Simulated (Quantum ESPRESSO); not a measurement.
NiH:

```xyz
2
Lattice="0.0000 1.8387 1.8387 1.8387 0.0000 1.8387 1.8387 1.8387 0.0000" Properties=species:S:1:pos:R:3 pbc="T T T"
Ni    0.0000    0.0000    0.0000
H     1.8387    1.8387    1.8387
```

The cell comes from a database or a generator and needn't be the stable form of this composition.

```yaml
Program: Quantum ESPRESSO 7.5
Task: single point
Functional: PBE
Potentials_or_basis: SSSP 1.3 efficiency PBE
Cutoff: 816 eV
Density_cutoff: 6531 eV
k_mesh: 12 × 12 × 12
Occupations: fermi-dirac, width 0.05 eV
Spin: collinear spin, ferromagnetic start
Starting_moments: "[1.0, 0.0] μB"
```

On this cell: pressure 7.8 GPa; largest force zero by symmetry; net moment 0.00 μB per cell; band gap on the k mesh none (metal or under the smearing width).

The same run follows on a disturbed copy (atoms moved at random, drawn with an rms of 0.05 Å):

```
Ni H
1.0
     0.00000    1.83867    1.83867
     1.83867    0.00000    1.83867
     1.83867    1.83867    0.00000
Ni H
1 1
Direct
  0.99075 0.02953 0.98220
  0.50537 0.50208 0.48731
```

What does the disturbed cell give?

The energy (extrapolated to zero smearing) moves by +1.2 meV/atom; pressure 8.0 GPa; largest force 0.080 eV/Å; net moment 0.00 μB per cell; band gap on the k mesh none (metal or under the smearing width).

Forces on the atoms (eV/Å):
```
Ni  -0.055  0.048 -0.031
H    0.055 -0.048  0.031
```

Stress tensor (GPa, compression positive):
```
 8.09  0.01 -0.01
 0.01  8.03  0.01
-0.01  0.01  7.89
```

Time and hardware: of two timed runs behind this (PBE single point; inputs of 2 atoms), the shorter took 18 s of wall time and the longer 3 min, on one thread of Intel Xeon 6975P-C (Granite Rapids). Launch command: `OMP_NUM_THREADS=1 pw.x -in pw.in > pw.out`. The hosts were shared, so the times are rough.
